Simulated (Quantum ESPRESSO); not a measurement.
# CuO (P-1) in Quantum ESPRESSO: single point with PBE

Aim: the single point of CuO with PBE.

Everything below comes from runs of Quantum ESPRESSO 7.5. Logs are shortened: lines on timing, memory, paths and dates and some standing lists are left out, and cuts for length are marked.

## (1) Starting point

The typed cell holds 4 atoms: a = 2.880 Å, b = 2.880 Å, c = 5.176 Å, α = 89.81°, β = 89.81°, γ = 89.22°.

The cell comes from a database or a generator and needn't be the stable form of this composition.

## (2) Single point, PBE

run.py

```python
import numpy as np
from ase.calculators.espresso import Espresso, EspressoProfile
from ase import Atoms

atoms = Atoms(['Cu', 'Cu', 'O', 'O'],
              cell=[[2.8795009639, 0.0, 0.0], [0.039072758, 2.8792794796, 0.0], [0.0174953863, 0.0172449008, 5.1763391994]],
              scaled_positions=[[0.0, 0.5, 0.0], [0.5, 0.0, 0.5], [0.99842397, 0.00167178, 0.7498871], [0.00157603, 0.99832822, 0.2501129]],
              pbc=True)

input_data = {
    'control': {'calculation': 'scf', 'prefix': 'pwscf', 'outdir': './tmp', 'tprnfor': True, 'tstress': True, 'disk_io': 'nowf'},
    'system': {'ecutwfc': 55.0, 'ecutrho': 440.0, 'nbnd': 25, 'occupations': 'smearing', 'smearing': 'fd', 'degauss': 0.00367493},
    'electrons': {'conv_thr': 8e-10, 'electron_maxstep': 120, 'mixing_beta': 0.5},
}
pseudopotentials = {'O': 'O.pbe-n-kjpaw_psl.0.1.UPF', 'Cu': 'Cu.paw.z_11.ld1.psl.v1.0.0-low.upf'}
profile = EspressoProfile(command='pw.x', pseudo_dir='pseudo')
dft = Espresso(profile=profile, input_data=input_data, pseudopotentials=pseudopotentials, kpts=(9, 9, 5), koffset=(0, 0, 0))
atoms.calc = dft

print(f'energy {atoms.get_potential_energy():.8f} eV')
print('forces (eV/A)')
print(np.round(atoms.get_forces(), 6))
print('stress (eV/A^3, Voigt)')
print(np.round(atoms.get_stress(), 8))
print(f'Fermi level {dft.get_fermi_level():.4f} eV')
```

Potentials or basis: SSSP 1.3 efficiency PBE.

The run is started by

```sh
> OMP_NUM_THREADS=2 python run.py
```

What it wrote:

```text
energy -6930.81283082 eV
forces (eV/A)
[[ 0.        0.        0.      ]
 [ 0.        0.        0.      ]
 [ 0.003195 -0.004736  0.010209]
 [-0.003195  0.004736 -0.010209]]
stress (eV/A^3, Voigt)
[-3.888581e-02 -3.857272e-02 -2.808920e-02 -1.083400e-04 -2.020000e-05
  2.671800e-04]
Fermi level 9.1741 eV
```

espresso.pwi:

```text
&CONTROL
   calculation      = 'scf'
   tstress          = .true.
   tprnfor          = .true.
   outdir           = './tmp'
   prefix           = 'pwscf'
   disk_io          = 'nowf'
   pseudo_dir       = 'pseudo'
/
&SYSTEM
   nbnd             = 25
   ecutwfc          = 55.0
   ecutrho          = 440.0
   occupations      = 'smearing'
   degauss          = 0.00367493
   smearing         = 'fd'
   ntyp             = 2
   nat              = 4
   ibrav            = 0
/
&ELECTRONS
   electron_maxstep = 120
   conv_thr         = 8e-10
   mixing_beta      = 0.5
/
&IONS
/
&CELL
/
&FCP
/
&RISM
/
ATOMIC_SPECIES
Cu 63.546 Cu.paw.z_11.ld1.psl.v1.0.0-low.upf
O 15.999 O.pbe-n-kjpaw_psl.0.1.UPF

K_POINTS automatic
9 9 5  0 0 0

CELL_PARAMETERS angstrom
2.87950096390000 0.00000000000000 0.00000000000000
0.03907275800000 2.87927947960000 0.00000000000000
0.01749538630000 0.01724490080000 5.17633919940000

ATOMIC_POSITIONS angstrom
Cu 0.0195363790 1.4396397398 0.0000000000  
Cu 1.4484981751 0.0086224504 2.5881695997  
O 2.8881476695 0.0177452505 3.8816699909  
O 0.0479214387 2.8787791299 1.2946692085
```

espresso.pwo:

```text
This program is part of the open-source Quantum ESPRESSO suite
     for quantum simulation of materials; please cite
         "P. Giannozzi et al., J. Phys.:Condens. Matter 21 395502 (2009);
         "P. Giannozzi et al., J. Phys.:Condens. Matter 29 465901 (2017);
         "P. Giannozzi et al., J. Chem. Phys. 152 154105 (2020);
     in publications or presentations arising from this work. More details at

Warning: card &CELL ignored
Warning: card &FCP ignored
Warning: card &RISM ignored

     file Cu.paw.z_11.ld1.psl.v1.0.0-low.upf: wavefunction(s)  4S 3D renormalized
     file O.pbe-n-kjpaw_psl.0.1.UPF: wavefunction(s)  2P renormalized
     Message from routine setup:
     using ibrav=0 with symmetry is DISCOURAGED, use correct ibrav instead

     G-vector sticks info
     --------------------
     sticks:   dense  smooth     PW     G-vecs:    dense   smooth      PW
     Sum        1041     513    159                45155    15969    2663

     Using Slab Decomposition

     bravais-lattice index     =            0
     lattice parameter (alat)  =       5.4415  a.u.
     unit-cell volume          =     289.6146 (a.u.)^3
     number of atoms/cell      =            4
     number of atomic types    =            2
     number of electrons       =        34.00
     number of Kohn-Sham states=           25
     kinetic-energy cutoff     =      55.0000  Ry
     charge density cutoff     =     440.0000  Ry
     scf convergence threshold =      8.0E-10
     mixing beta               =       0.5000
     number of iterations used =            8  plain     mixing
     Exchange-correlation= SLA  PW   PBX  PBC
                           (   1   4   3   4   0   0   0)

     celldm(1)=   5.441468  celldm(2)=   0.000000  celldm(3)=   0.000000
     celldm(4)=   0.000000  celldm(5)=   0.000000  celldm(6)=   0.000000

     crystal axes: (cart. coord. in units of alat)
               a(1) = (   1.000000   0.000000   0.000000 )
               a(2) = (   0.013569   0.999923   0.000000 )
               a(3) = (   0.006076   0.005989   1.797651 )

     reciprocal axes: (cart. coord. in units 2 pi/alat)
               b(1) = (  1.000000 -0.013570 -0.003335 )
               b(2) = (  0.000000  1.000077 -0.003332 )
               b(3) = (  0.000000  0.000000  0.556281 )

     PseudoPot. # 1 for Cu read from file:
     Cu.paw.z_11.ld1.psl.v1.0.0-low.upf
     Pseudo is Projector augmented-wave + core cor, Zval = 11.0
     Generated using &quot;atomic&quot; code by A. Dal Corso  v.6.3MaX
     Shape of augmentation charge: PSQ
     Using radial grid of 1199 points,  6 beta functions with:
                l(1) =   0
                l(2) =   0
                l(3) =   1
                l(4) =   1
                l(5) =   2
                l(6) =   2
     Q(r) pseudized with 0 coefficients

     PseudoPot. # 2 for O  read from file:
     O.pbe-n-kjpaw_psl.0.1.UPF
     Pseudo is Projector augmented-wave + core cor, Zval =  6.0
     Generated using "atomic" code by A. Dal Corso  v.5.0.99 svn rev. 10869
     Shape of augmentation charge: BESSEL
     Using radial grid of 1095 points,  4 beta functions with:
                l(1) =   0
                l(2) =   0
                l(3) =   1
                l(4) =   1
     Q(r) pseudized with 0 coefficients

     atomic species   valence    mass     pseudopotential
     Cu               11.00    63.54600     Cu( 1.00)
     O                 6.00    15.99900     O ( 1.00)

      2 Sym. Ops., with inversion, found

   Cartesian axes

     site n.     atom                  positions (alat units)
         1        Cu     tau(   1) = (   0.0067846   0.4999615   0.0000000  )
         2        Cu     tau(   2) = (   0.5030379   0.0029944   0.8988257  )
         3        O      tau(   3) = (   1.0030028   0.0061626   1.3480357  )
         4        O      tau(   4) = (   0.0166423   0.9997493   0.4496158  )

     number of k points=   203  Fermi-Dirac smearing, width (Ry)=  0.0037

     Number of k-points >= 100: set verbosity='high' to print them.

     Dense  grid:    45155 G-vectors     FFT dimensions: (  40,  40,  72)

     Smooth grid:    15969 G-vectors     FFT dimensions: (  25,  25,  48)

     Initial potential from superposition of free atoms

     starting charge      33.9995, renormalised to      34.0000
     Starting wfcs are   26 randomized atomic wfcs

     Self-consistent Calculation

     iteration #  1     ecut=    55.00 Ry     beta= 0.50
     Davidson diagonalization with overlap
     ethr =  1.00E-02,  avg # of iterations =  4.3

     total energy              =    -508.89075900 Ry
     estimated scf accuracy    <       1.05971681 Ry

     iteration #  2     ecut=    55.00 Ry     beta= 0.50
     Davidson diagonalization with overlap
     ethr =  3.12E-03,  avg # of iterations =  2.0

     total energy              =    -509.10534883 Ry
     estimated scf accuracy    <       1.98613405 Ry

     iteration #  3     ecut=    55.00 Ry     beta= 0.50
     Davidson diagonalization with overlap
     ethr =  3.12E-03,  avg # of iterations =  2.0

     total energy              =    -509.40266388 Ry
     estimated scf accuracy    <       0.01332795 Ry

     iteration #  4     ecut=    55.00 Ry     beta= 0.50
     Davidson diagonalization with overlap
     ethr =  3.92E-05,  avg # of iterations =  4.6

     total energy              =    -509.40494011 Ry
     estimated scf accuracy    <       0.00271083 Ry

     iteration #  5     ecut=    55.00 Ry     beta= 0.50
     Davidson diagonalization with overlap
     ethr =  7.97E-06,  avg # of iterations =  2.9

     total energy              =    -509.40318647 Ry
     estimated scf accuracy    <       0.04216494 Ry

     iteration #  6     ecut=    55.00 Ry     beta= 0.50
     Davidson diagonalization with overlap
     ethr =  7.97E-06,  avg # of iterations =  2.0

     total energy              =    -509.40537666 Ry
     estimated scf accuracy    <       0.00017851 Ry

     iteration #  7     ecut=    55.00 Ry     beta= 0.50
     Davidson diagonalization with overlap
     ethr =  5.25E-07,  avg # of iterations =  1.7

     total energy              =    -509.40539011 Ry
     estimated scf accuracy    <       0.00000583 Ry

     iteration #  8     ecut=    55.00 Ry     beta= 0.50
     Davidson diagonalization with overlap
     ethr =  1.72E-08,  avg # of iterations =  2.6

     total energy              =    -509.40539179 Ry
     estimated scf accuracy    <       0.00000037 Ry

     iteration #  9     ecut=    55.00 Ry     beta= 0.50
     Davidson diagonalization with overlap
     ethr =  1.08E-09,  avg # of iterations =  3.2

     total energy              =    -509.40539187 Ry
     estimated scf accuracy    <       0.00000004 Ry

     iteration # 10     ecut=    55.00 Ry     beta= 0.50
     Davidson diagonalization with overlap
     ethr =  1.04E-10,  avg # of iterations =  2.5

     total energy              =    -509.40539188 Ry
     estimated scf accuracy    <          1.9E-09 Ry

     iteration # 11     ecut=    55.00 Ry     beta= 0.50
     Davidson diagonalization with overlap
     ethr =  5.53E-12,  avg # of iterations =  2.3

     End of self-consistent calculation

     Number of k-points >= 100: set verbosity='high' to print the bands.

     the Fermi energy is     9.1741 ev

!    total energy              =    -509.40539188 Ry
     total all-electron energy =     -6920.858709 Ry
     estimated scf accuracy    <          4.3E-11 Ry
     smearing contrib. (-TS)   =      -0.00142170 Ry
     internal energy E=F+TS    =    -509.40397018 Ry

     The total energy is F=E-TS. E is the sum of the following terms:
     one-electron contribution =     -94.90187279 Ry
     hartree contribution      =      86.94119546 Ry
     xc contribution           =    -103.97275708 Ry
     ewald contribution        =    -198.71838554 Ry
     one-center paw contrib.   =    -198.75215023 Ry

     convergence has been achieved in  11 iterations

     Forces acting on atoms (cartesian axes, Ry/au):

     atom    1 type  1   force =     0.00000000    0.00000000    0.00000000
     atom    2 type  1   force =     0.00000000    0.00000000    0.00000000
     atom    3 type  2   force =     0.00012427   -0.00018422    0.00039705
     atom    4 type  2   force =    -0.00012427    0.00018422   -0.00039705

     Total force =     0.000643     Total SCF correction =     0.000001

     Computing stress (Cartesian axis) and pressure

          total   stress  (Ry/bohr**3)                   (kbar)     P=       56.37
   0.00042352  -0.00000291   0.00000022           62.30       -0.43        0.03
  -0.00000291   0.00042011   0.00000118           -0.43       61.80        0.17
   0.00000022   0.00000118   0.00030593            0.03        0.17       45.00

=------------------------------------------------------------------------------=
   JOB DONE.
=------------------------------------------------------------------------------=
```

Wall time 5.4 min (2 threads of Arm Neoverse V1, shared host); peak memory 0.35 GiB.

Results:

* Free energy: -6930.8134 eV
* Pressure: 5.6 GPa
* Largest force: 0.012 eV/Å
* Band gap on the k mesh: none (metal or under the smearing width)

Forces in eV/Å, atoms in the order of the input:
```
Cu   0.000  0.000  0.000
Cu   0.000  0.000  0.000
O    0.003 -0.005  0.010
O   -0.003  0.005 -0.010
```

Levels at points of the mesh, in eV from the Fermi level:
| k point | band 13 | band 14 | band 15 | band 16 | band 17 | band 18 | band 19 | band 20 | band 21 | band 22 |
| --- | --- | --- | --- | --- | --- | --- | --- | --- | --- | --- |
| (0.00, 0.00, 0.00) | -2.46 | -2.42 | -2.34 | -2.05 | 0.67 | 0.70 | 1.48 | 6.19 | 7.33 | 13.64 |

Caveat: the run has no spin polarisation; semilocal functionals often make such compounds metallic where correlation or magnetic order opens a gap, which also shifts bond lengths.

## (3) For comparison

An earlier run on the cell as given: functional PBE; potentials or basis SSSP 1.3 efficiency PBE; cutoff 748 eV; density cutoff 5987 eV; k mesh 9 × 9 × 5; occupations fermi-dirac, width 0.05 eV; no spin polarisation.

* Pressure: 5.6 GPa
* Largest force: 0.012 eV/Å
* Band gap on the k mesh: none (metal or under the smearing width)
